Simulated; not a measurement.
CsPbBr₃, settings compared

input.yaml:

```yaml
crystal:
  lattice:
    - [5.657094, 0.0, 0.0]
    - [0.0, 5.657094, 0.0]
    - [0.0, 0.0, 5.657094]
  atoms:
    - { symbol: Pb, position: [0.5, 0.5, 0.5] }
    - { symbol: Cs, position: [0.0, 0.0, 0.0] }
    - { symbol: Br, position: [0.0, 0.5, 0.5] }
    - { symbol: Br, position: [0.5, 0.0, 0.5] }
    - { symbol: Br, position: [0.5, 0.5, 0.0] }
  symmetry: { tolerance: 0.0003 }
kpoints:
  mp_grid: { grid: [3, 3, 3], shift: [0, 0, 0] }
magnetization:
  spin_polarized: false
scf:
  occupations: { method: cold, width: 0.0617 }
hamiltonian:
  pseudopotentials: { kind: paw }
  xc: pbesol
basis:
  ecutwfc: 420
output:
  forces: true
  stress: true
  eigenvalues: true
```

The command:

```bash
dft run input.yaml --threads 1 --pin off --max-ram 2560MiB --backend cpu --events-out ev --progress --plain --runs-dir out
```

Origin of the cell: a database entry, scaled a little.

Output of this run (shortened):

```
SCF iter   1: F=—  HF=-25556.477520 eV  Δρ=2.81e-3  dr2=2.08e-2
SCF iter   2: F=—  HF=-25556.472976 eV  S|Δr|=    0.00e0  Δρ=1.20e-3  dr2=3.03e-3
SCF iter   3: F=—  HF=-25556.472694 eV  S|Δr|=    0.00e0  Δρ=3.22e-4  dr2=1.60e-4  defer=1
SCF iter   4: F=—  HF=-25556.472762 eV  S|Δr|=    0.00e0  Δρ=5.99e-5  dr2=6.40e-6
SCF iter   5: F=—  HF=-25556.472745 eV  S|Δr|=    0.00e0  Δρ=1.84e-5  dr2=5.67e-7
SCF iter   6: F=-25556.472746 eV  HF=-25556.472746 eV  S|Δr|=    0.00e0  Δρ=2.82e-6  dr2=1.79e-8
SCF 1 converged in 6 iterations: F = -25556.472746 eV  dr2 = 1.79e-8
SCF converged after 6 iterations
Stability not checked: this state was not tested for a lower state beside it, because cold or Methfessel-Paxton smearing, or corrected tetrahedra, fill the levels in a way that the test cannot read (fill_not_monotonic; […]
Free energy (F): -25556.472746 eV
Harris-Foulkes:  -25556.472746 eV  (|F-HF|=1.12e-8)
Internal energy: -25556.472746 eV  (E = F + TS)
E sigma→0 (E₀):  -25556.472746 eV
Fermi energy:    5.742518 eV
--- Per-component energies (eV) ---
  E_band       = -202.363357
  E_kinetic    = 834.216987
  E_local      = -2537.537300  (includes V_loc(G=0)·N_el)
  E_nonlocal   = 595.829834
  E_hartree    = 933.807670
  E_xc         = -1179.083676
  E_vxc        = -573.802066  (∫ρ·V_xc dr)
  E_paw        = -21845.908430  (= ΣΔE_a)
  E_vpaw       = -388.688087  (= ΣTr[D̂ρ^β])
  E_aug_tail   = 0.000046  (compensation charges beyond the density's cutoff)
  E_ewald      = -2358.280965
  E_core_change = 0.483088  (= ΣΔE_core)
  E_smearing   = -0.000000  (= −TS)
  Σ components = -25556.472746   (vs F -25556.472746, Δ=0.00e0)
--- Forces (eV/Å), atoms counted from 1 ---
  atom   1  Pb     0.000000    -0.000000     0.000000
  atom   2  Cs    -0.000000     0.000000    -0.000000
  atom   3  Br     0.000000     0.000000    -0.000000
  atom   4  Br    -0.000000     0.000000     0.000000
  atom   5  Br    -0.000000    -0.000000     0.000000
  max |Σ_I F_I| component: 0.0 eV/Å
--- Stress (GPa, compression-positive) ---
        2.641283       0.000000       0.000000
        0.000000       2.641283       0.000000
       -0.000000       0.000000       2.641283
  P = ⅓ Tr σ = 2.6413 GPa (26.413 kbar)
```

The same input was run again with these changes:

1. `scf.convergence.dr2_threshold` default → 0.0001
2. `accuracy` default → medium; `scf.eigensolver.kind` default → davidson; `basis.precision` default → f64; `kpoints.mp_grid.shift` [0, 0, 0] → [0.5, 0.5, 0.5]
3. `kpoints.mp_grid.grid` [3, 3, 3] → [2, 2, 2]; `scf.occupations.method` cold → gaussian; `scf.occupations.width` 0.0617 → 0.05
4. `total_charge` default → -4; `scf.max_iter` default → 100

```csv
run,end,SCF iterations,P (GPa),max force component (eV/Å),gap on mesh (eV),moment (μB),ΔE(σ→0) (meV/atom)
base,converged,6,2.64,0.000,3.93,–,0
1,converged,4,2.64,0.000,3.93,–,0.00
2,converged,6,3.72,0.000,0.87,–,76.98
3,converged,6,5.17,0.000,0.83,–,224.37
4,converged,14,–,0.000,none,–,–
```

Energies are compared only where functional, datasets, charge and starting cell are the same.

Not properties of the system: run 3 (too coarse or loose: `kpoints.mp_grid.grid` = [2, 2, 2]), run 4 (a charge that the system can't hold).

Caveats of the base run: no spin-orbit coupling, though heavy elements are present.

Run 1: the SCF threshold is loose for forces.
Run 4: charged cell with a uniform background, whose pressure depends on convention; the k mesh is coarse if the cell is a metal.

Time of the base run: 2.5 s on 1 thread of Arm Neoverse V1, with other jobs on the host, peak memory 0.37 GiB, from the program's own first density.
